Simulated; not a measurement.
**Two-dimensional strain map in CaSnO3**

Method: DFT PBEsol, scalar-relativistic, plane waves, PAW. Settings: plane waves to 420 eV, k-mesh 8×8×8 (Γ-centred), Gaussian smearing 0.05 eV. No spin polarisation. Energies are free energies at this smearing, counted from the undisturbed cell; pressure is positive in compression.

Reference structure (as given, not relaxed at this level; it stands at 10.3 GPa, and it needn't be the usual structure):

```
CELL_PARAMETERS angstrom
3.94500 0.00000 0.00000
0.00000 3.94500 0.00000
0.00000 0.00000 3.94500
ATOMIC_POSITIONS crystal
Ca 0.00000 0.00000 0.00000
Sn 0.50000 0.50000 0.50000
O 0.50000 0.50000 0.00000
O 0.00000 0.50000 0.50000
O 0.50000 0.00000 0.50000
```

The cell is strained by p along both x and y and by q along z, fractional coordinates fixed. Points are written (p, q).

Energy above the undisturbed cell in meV/atom (a dash: not computed):

| p \ q | -0.030 | -0.015 | 0.000 | 0.015 | 0.030 |
| --- | --- | --- | --- | --- | --- |
| -0.030 | 140.9 | 109.3 | 86.4 | 70.9 | 61.9 |
| -0.015 | 79.8 | – | 33.0 | – | 15.5 |
| 0.000 | 39.5 | 15.6 | 0.0 | -8.5 | -10.9 |
| 0.015 | 17.2 | – | -15.4 | – | – |
| 0.030 | 10.6 | – | -15.8 | – | -14.8 |

Pressure in GPa:

| p \ q | -0.030 | -0.015 | 0.000 | 0.015 | 0.030 |
| --- | --- | --- | --- | --- | --- |
| -0.030 | 33.5 | 29.1 | 25.2 | 21.7 | 18.5 |
| -0.015 | 24.9 | – | 17.2 | – | 11.1 |
| 0.000 | 17.4 | 13.7 | 10.3 | 7.4 | 4.8 |
| 0.015 | 11.1 | – | 4.6 | – | – |
| 0.030 | 5.8 | – | -0.3 | – | -4.9 |

Gap on the k-mesh in eV:

| p \ q | -0.030 | -0.015 | 0.000 | 0.015 | 0.030 |
| --- | --- | --- | --- | --- | --- |
| -0.030 | 3.83 | 3.57 | 3.33 | 3.10 | 2.88 |
| -0.015 | 3.35 | – | 2.89 | – | 2.45 |
| 0.000 | 2.91 | 2.69 | 2.48 | 2.25 | 2.04 |
| 0.015 | 2.49 | – | 2.06 | – | – |
| 0.030 | 2.11 | – | 1.67 | – | 1.29 |

Symmetry holds off the tilts and polar distortions that many cubic perovskites undergo.

Timing: 17 of the runs behind this (PBEsol single point; inputs of 5 atoms) needed 3 to 7.3 s of wall time each (median 6.5 s), on one thread (processor not recorded). The program was a development build.
